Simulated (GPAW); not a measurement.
Wanted: an ASE script for a GPAW 26.7.0 run.

```
Task                : band structure
Functional          : r2SCAN
Potentials or basis : GPAW PAW data sets (gpaw-data 1.2.1)
Cutoff              : 600 eV
Basis               : pw
k mesh              : 3 × 5 × 3
Occupations         : fermi-dirac, width 0.05 eV
Spin                : no spin polarisation
Maxiter             : 150
Band path           : GXSYGZURTZ,YT,UX,SR
Band points         : 80
```

Crystal: GePd.

```xyz
8
Lattice="5.7820 0.0000 0.0000 0.0000 3.4810 0.0000 0.0000 0.0000 6.2590" Properties=species:S:1:pos:R:3 pbc="T T T"
Pd    2.8621    2.6107    2.0905
Pd    2.9199    0.8702    4.1685
Pd    0.0289    0.8702    5.2200
Pd    5.7531    2.6107    1.0390
Ge    1.7924    2.6107    5.7896
Ge    3.9896    0.8702    0.4694
Ge    1.0986    0.8702    2.6601
Ge    4.6834    2.6107    3.5989
```

One way to write it, as run:

run.py

```python
from ase import Atoms
from ase.dft.bandgap import bandgap
from ase.io import write
from ase.units import GPa
from gpaw import GPAW, PW

atoms = Atoms(['Pd', 'Pd', 'Pd', 'Pd', 'Ge', 'Ge', 'Ge', 'Ge'],
              cell=[[5.782, 0.0, 0.0],
                    [0.0, 3.481, 0.0],
                    [0.0, 0.0, 6.259]],
              scaled_positions=[[0.495, 0.75, 0.334],
                                [0.505, 0.25, 0.666],
                                [0.005, 0.25, 0.834],
                                [0.995, 0.75, 0.166],
                                [0.31, 0.75, 0.925],
                                [0.69, 0.25, 0.075],
                                [0.19, 0.25, 0.425],
                                [0.81, 0.75, 0.575]],
              pbc=True)

calc = GPAW(mode=PW(600),
            xc='MGGA_X_R2SCAN+MGGA_C_R2SCAN',
            kpts={'size': (3, 5, 3), 'gamma': True},
            occupations={'name': 'fermi-dirac', 'width': 0.05},
            nbands=68,
            convergence={'density': 1e-05, 'energy': 1e-05},
            maxiter=150,
            txt='gpaw.txt')
atoms.calc = calc
energy = atoms.get_potential_energy()
forces = atoms.get_forces()
stress = atoms.get_stress()
calc.write('gs.gpw')
write('result.traj', atoms)
print(f'Energy: {energy:.6f} eV')
print('Forces (eV/A):')
print(forces.round(4))
print('Stress (GPa):', (stress / GPa).round(3))
print('Fermi level:', round(calc.get_fermi_level(), 4), 'eV')
print(f'Gap: {bandgap(calc)[0]:.4f} eV, direct: {bandgap(calc, direct=True)[0]:.4f} eV')

path = atoms.cell.bandpath('GXSYGZURTZ,YT,UX,SR', npoints=80, eps=1e-4)
bs_calc = calc.fixed_density(kpts=path, symmetry='off', nbands=97,
                             convergence={'bands': 'CBM+6.0', 'eigenstates': 1e-6}, txt='bands.txt')
bs = bs_calc.band_structure()
bs.write('bs.json')
print(f'Gap on the path: {bandgap(bs_calc)[0]:.4f} eV')
```

Potentials or basis: GPAW PAW data sets (gpaw-data 1.2.1), pw.

Command:

```bash
$ OMP_NUM_THREADS=1 python run.py
```

Results of the run:

- Pressure: 6.9 GPa
- Largest force: 2.434 eV/Å
- Band gap along the path: none (metal or under the smearing width)

Caveat: the k mesh is coarse (spacing up to 0.36 Å⁻¹), so the values aren't converged; the PAW data sets were made with another functional, which shifts forces and pressure a little.

Wall time 33 min on 1 thread of Arm Neoverse V1 (shared host), peak memory 1.1 GiB.
